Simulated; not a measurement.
Crystal: CaAl2Ge2.

```xyz
5
Lattice="4.1759 0.0000 0.0000 -2.0880 3.6164 0.0000 0.0000 0.0000 7.1767" Properties=species:S:1:pos:R:3 pbc="T T T"
Ge    2.0880    1.2055    5.2952
Ge    0.0000    2.4110    1.8815
Ca    0.0000    0.0000    0.0000
Al    2.0880    1.2055    2.6604
Al    0.0000    2.4110    4.5163
```

| Property | Result |
| --- | --- |
| Program | unnamed code |
| Task | single point |
| Functional | PBE |
| Potentials or basis | built-in PAW |
| Cutoff | 420 eV (not typed: the program's choice for these potentials) |
| k mesh | 7 × 7 × 4 |
| Occupations | fermi-dirac, width 0.05 eV |
| Spin | no spin polarisation |

On this cell: pressure 1.0 GPa; largest force 0.162 eV/Å; band gap on the k mesh none (metal or under the smearing width).

The same run follows on a disturbed copy (atoms moved at random, drawn with an rms of 0.05 Å):

```xyz
5
Lattice="4.1759 0.0000 0.0000 -2.0880 3.6164 0.0000 0.0000 0.0000 7.1767" Properties=species:S:1:pos:R:3 pbc="T T T"
Ge    2.0747    1.2006    5.2547
Ge    0.0179    2.4230    1.8771
Ca    0.0439   -0.0028   -0.0179
Al    2.0873    1.2370    2.6570
Al   -0.0442    2.3984    4.5117
```

Problem. What changes?

Solution. The energy (extrapolated to zero smearing) moves by +4.2 meV/atom; pressure 1.2 GPa; largest force 0.429 eV/Å; band gap on the k mesh none (metal or under the smearing width).

Forces on the atoms (eV/Å):
```
Ge  -0.143 -0.052  0.401
Ge  -0.089  0.103 -0.216
Ca  -0.125  0.018  0.044
Al   0.106 -0.148 -0.100
Al   0.252  0.078 -0.130
```

Stress tensor (GPa, compression positive):
```
 1.75  0.19 -0.13
 0.19  1.16 -0.20
-0.13 -0.20  0.80
```

Of two timed runs behind this (PBE single point; inputs of 5 atoms), the shorter needed 2.6 s of wall time and the longer 15 s, on 2 threads of Arm Neoverse V1. Launch command: `dft run input.yaml --threads 2 --pin off --max-ram 5120MiB --backend cpu --events-out ev --progress --plain --runs-dir out`. The hosts were shared, so the times are rough. The program was a development build.
